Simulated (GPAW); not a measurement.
# GaN (F-43m) in GPAW: settings compared, part 2 of 2

GPAW 26.7.0. Earlier steps stand in the parts before.

**3. Band structure, AM05, spin-orbit coupling, no magnetisation**

Input file run.py:

```python
import numpy as np
from ase.dft.bandgap import bandgap
from ase.io import read, write
from ase.units import GPa
from gpaw import GPAW, PW, setup_paths
from gpaw.spinorbit import soc_eigenstates

setup_paths.insert(0, '.')

atoms = read('GaN.xyz')

calc = GPAW(mode=PW(800),
            xc='AM05',
            kpts={'size': (10, 10, 10), 'gamma': True},
            occupations={'name': 'fermi-dirac', 'width': 0.05},
            nbands=11,
            convergence={'density': 1e-05, 'energy': 1e-05},
            maxiter=150,
            txt='gpaw.txt')
atoms.calc = calc
energy = atoms.get_potential_energy()
forces = atoms.get_forces()
stress = atoms.get_stress()
calc.write('gs.gpw')
write('result.traj', atoms)
print(f'Energy: {energy:.6f} eV')
print('Forces (eV/A):')
print(forces.round(4))
print('Stress (GPa):', (stress / GPa).round(3))
print('Fermi level:', round(calc.get_fermi_level(), 4), 'eV')
print(f'Gap: {bandgap(calc)[0]:.4f} eV, direct: {bandgap(calc, direct=True)[0]:.4f} eV')

path = atoms.cell.bandpath('GXWKGLUWLK,UX', npoints=100, eps=1e-4)
bs_calc = calc.fixed_density(kpts=path, symmetry='off', nbands=19,
                             convergence={'bands': 'CBM+6.0', 'eigenstates': 1e-6}, txt='bands.txt')
bs = bs_calc.band_structure()
bs.write('bs.json')
print(f'Gap on the path: {bandgap(bs_calc)[0]:.4f} eV')

soc = soc_eigenstates(bs_calc, theta=54.7, phi=45)
np.savetxt('soc_bands.dat', soc.eigenvalues(), fmt='%.4f')
mesh = soc_eigenstates('gs.gpw', theta=54.7, phi=45)
np.savetxt('soc_mesh.dat', mesh.eigenvalues(), fmt='%.4f')
print('Fermi level with spin-orbit coupling:', round(mesh.fermi_level, 4), 'eV')
```

Input file GaN.xyz:

```xyz
2
Lattice="0.0000000000 2.2535006075 2.2535006075 2.2535006075 0.0000000000 2.2535006075 2.2535006075 2.2535006075 0.0000000000" Properties=species:S:1:pos:R:3 pbc="T T T"
Ga     0.0000000000      0.0000000000      0.0000000000
N      1.1267503038      1.1267503038      1.1267503038
```

Potentials or basis: PAW data sets generated in the run's folder for this functional, pw.

Run with:

```bash
> gpaw-setup -f AM05 Ga N
> OMP_NUM_THREADS=1 python run.py
```

Results (log left out):

- Free energy: -12.5667 eV
- Pressure: 6.9 GPa
- Band gap on the k mesh: 1.86 eV, direct
- Band gap along the path: 1.86 eV, direct

Levels at the corners of the path, in eV from the valence-band top:
```
point  band 5  band 6  band 7  band 8  band 9  band 10  band 11  band 12
    Γ    0.00    0.00    0.00    0.00    1.86     1.86    10.09    10.09
    X   -2.70   -2.70   -2.66   -2.66    3.32     3.32     6.69     6.69
    W   -3.81   -3.80   -3.64   -3.59    6.23     6.24     8.49     8.50
    K   -4.33   -4.28   -2.16   -2.16    4.99     4.99     7.94     7.94
    Γ    0.00    0.00    0.00    0.00    1.86     1.86    10.09    10.09
    L   -0.99   -0.99   -0.95   -0.95    4.72     4.72     8.77     8.77
    U   -4.33   -4.28   -2.16   -2.16    4.99     4.99     7.94     7.94
    W   -3.81   -3.80   -3.64   -3.59    6.23     6.24     8.49     8.50
    L   -0.99   -0.99   -0.95   -0.95    4.72     4.72     8.77     8.77
    K   -4.33   -4.28   -2.16   -2.16    4.99     4.99     7.94     7.94
    U   -4.33   -4.28   -2.16   -2.16    4.99     4.99     7.94     7.94
    X   -2.70   -2.70   -2.66   -2.66    3.32     3.32     6.69     6.69
```

Caveat: the data sets keep Ga 3d, Li 1s and Be 1s frozen, and some such compounds lay over 1.5 % in volume off other programs; spin-orbit coupling was added after a scalar SCF, so levels and gaps hold it while energy, forces, pressure and moments don't; this program's spin-orbit splittings come out too wide for heavy elements.

**4. Equation of state, OLYP**

Input file run.py:

```python
from ase.eos import EquationOfState
from ase.io import Trajectory
from ase.spacegroup import crystal
from ase.units import GPa
from gpaw import GPAW, PW, setup_paths

setup_paths.insert(0, '.')

# Ga 4a
# N 4d
atoms = crystal(['Ga', 'N'],
                basis=[[0.0, 0.0, 0.0],
                       [0.25, 0.25, 0.75]],
                spacegroup=216, setting=1,  # F-43m
                cellpar=[4.50700122, 4.50700122, 4.50700122, 90.0, 90.0, 90.0],
                primitive_cell=True)

traj = Trajectory('eos.traj', 'w')
volumes, energies = [], []
for x in [0.94, 0.96, 0.98, 1.0, 1.02, 1.04, 1.06]:
    a = atoms.copy()
    a.set_cell(atoms.cell * x**(1 / 3), scale_atoms=True)
    calc = GPAW(mode=PW(800),
                xc='GGA_X_OPTX+GGA_C_LYP',
                kpts={'size': (10, 10, 10), 'gamma': True},
                occupations={'name': 'fermi-dirac', 'width': 0.05},
                nbands=11,
                convergence={'density': 1e-05, 'energy': 1e-05},
                maxiter=150,
                txt=f'eos-{x:.2f}.txt')
    a.calc = calc
    energies.append(a.get_potential_energy(force_consistent=True))
    volumes.append(a.get_volume())
    p = -a.get_stress()[:3].mean() / GPa
    calc.write(f'eos-{x:.2f}.gpw')
    traj.write(a)
    print(f'{x:.2f} {volumes[-1]:10.4f} A^3 {energies[-1]:14.6f} eV {p:9.3f} GPa', flush=True)

v0, e0, B = EquationOfState(volumes, energies, eos='birchmurnaghan').fit()
print(f'V0 = {v0:.4f} A^3, E0 = {e0:.6f} eV, B0 = {B / GPa:.2f} GPa')
```

Run with:

```bash
> gpaw-setup -f GGA_X_OPTX+GGA_C_LYP Ga N
> OMP_NUM_THREADS=1 python run.py
```

It converged, with:

```yaml
Equilibrium_volume: "12.24 Å³/atom (rough: see the caveat)"
Bulk_modulus: 176 GPa (rough)
```

Energy against volume, from the lowest point:
```tsv
volume (Å³/atom)	energy (meV/atom)
10.757	125.17
10.986	85.80
11.215	54.98
11.444	31.70
11.673	15.17
11.902	4.87
12.131	0.00
```

Caveat: the data sets keep Ga 3d, Li 1s and Be 1s frozen, and some such compounds lay over 1.5 % in volume off other programs; the minimum lies near or beyond the end of the volumes run.

**5. Equation of state, r2SCAN**

run.py: that of step 4 with these lines changed.

```diff
@@ -4,5 +4,3 @@
 from ase.units import GPa
-from gpaw import GPAW, PW, setup_paths
-
-setup_paths.insert(0, '.')
+from gpaw import GPAW, PW
 
@@ -23,3 +21,3 @@
     calc = GPAW(mode=PW(800),
-                xc='GGA_X_OPTX+GGA_C_LYP',
+                xc='MGGA_X_R2SCAN+MGGA_C_R2SCAN',
                 kpts={'size': (10, 10, 10), 'gamma': True},
```

Potentials or basis: GPAW PAW data sets (gpaw-data 1.2.1), pw.

Run with:

```bash
> OMP_NUM_THREADS=1 python run.py
```

Hardware: 1 thread of Arm Neoverse V2, shared host.

The run converged. Its results:

```
Equilibrium volume : 11.70 Å³/atom (rough: see the caveat)
Bulk modulus       : 213 GPa (rough)
```

Energy against volume, from the lowest point:
```
volume (Å³/atom)  energy (meV/atom)
          10.757              59.75
          10.986              32.96
          11.215              14.74
          11.444               4.03
          11.673               0.00
          11.902               2.13
          12.131               9.60
```

Caveat: the data sets keep Ga 3d, Li 1s and Be 1s frozen, and some such compounds lay over 1.5 % in volume off other programs; the PAW data sets were made with another functional, which shifts forces and pressure a little.

**6. Equation of state, PW91+D3(BJ)**

run.py: that of step 5 with these lines changed.

```diff
@@ -1 +1,2 @@
+from ase.calculators.mixing import SumCalculator
 from ase.eos import EquationOfState
@@ -4,3 +5,6 @@
 from ase.units import GPa
-from gpaw import GPAW, PW
+from dftd3.ase import DFTD3
+from gpaw import GPAW, PW, setup_paths
+
+setup_paths.insert(0, '.')
 
@@ -21,3 +25,3 @@
     calc = GPAW(mode=PW(800),
-                xc='MGGA_X_R2SCAN+MGGA_C_R2SCAN',
+                xc='GGA_X_PW91+GGA_C_PW91',
                 kpts={'size': (10, 10, 10), 'gamma': True},
@@ -28,4 +32,4 @@
                 txt=f'eos-{x:.2f}.txt')
-    a.calc = calc
-    energies.append(a.get_potential_energy(force_consistent=True))
+    a.calc = SumCalculator([calc, DFTD3(method='pw91', damping='d3bj')])
+    energies.append(a.get_potential_energy())
     volumes.append(a.get_volume())
```

Potentials or basis: PAW data sets generated in the run's folder for this functional, pw.

Run with:

```bash
> gpaw-setup -f GGA_X_PW91+GGA_C_PW91 Ga N
> OMP_NUM_THREADS=1 python run.py
```

Results (log left out):

- Equilibrium volume: 11.98 Å³/atom
- Bulk modulus: 189 GPa
- Pressure derivative of the bulk modulus: 4.7 (rough: it moves with the points fitted)

Energy against volume, from the lowest point:
```
volume (Å³/atom)  energy (meV/atom)
          10.757              90.61
          10.986              57.38
          11.215              32.64
          11.444              15.33
          11.673               4.70
          11.902               0.00
          12.131               0.82
```

Caveat: the data sets keep Ga 3d, Li 1s and Be 1s frozen, and some such compounds lay over 1.5 % in volume off other programs.

**7. Overview**

| task | level | potentials or basis | spin | band path | band points | spin axis theta (degrees) | spin axis phi (degrees) | V0 of scaled cells (Å³/atom) | B0 (GPa) |
| --- | --- | --- | --- | --- | --- | --- | --- | --- | --- |
| equation of state | vdW-DF-cx | GPAW PAW data sets (gpaw-data 1.2.1), pw | off | - | - | - | - | 11.98 | 190 |
| band structure | AM05 | PAW data sets generated in the run's folder for this functional, pw | SOC, no magnetisation | GXWKGLUWLK,UX | 100 | 54.7 | 45 | - | - |
| equation of state | OLYP | PAW data sets generated in the run's folder for this functional, pw | off | - | - | - | - | - | - |
| equation of state | r2SCAN | GPAW PAW data sets (gpaw-data 1.2.1), pw | off | - | - | - | - | - | - |
| equation of state | PW91+D3(BJ) | PAW data sets generated in the run's folder for this functional, pw | off | - | - | - | - | 11.98 | 189 |

Alike in all rows: cell as given; k mesh 10 × 10 × 10; cutoff (eV) 800; smearing fermi-dirac 0.05 eV.

Caveats: the data sets keep Ga 3d, Li 1s and Be 1s frozen, and some such compounds lay over 1.5 % in volume off other programs; the PAW data sets were made with another functional, which shifts forces and pressure a little (some runs); spin-orbit coupling was added after a scalar SCF, so levels and gaps hold it while energy, forces, pressure and moments don't (some runs); this program's spin-orbit splittings come out too wide for heavy elements (some runs); the minimum lies near or beyond the end of the volumes run (some runs).

Total energies depend on the potentials used, so only differences within one code and one set of settings carry meaning.

**8. Comparison with measurements**

Step 3. Measured gap of GaN: 3.299 eV (direct; 0 K; a printed reference work, textbook). This calculation gives 1.86 eV (-1.43 eV). The value is that of AM05, without temperature or zero-point motion. Semilocal functionals fall short of measured gaps as a rule. The cell is a database's relaxed one, not the measured one, which moves gaps too.
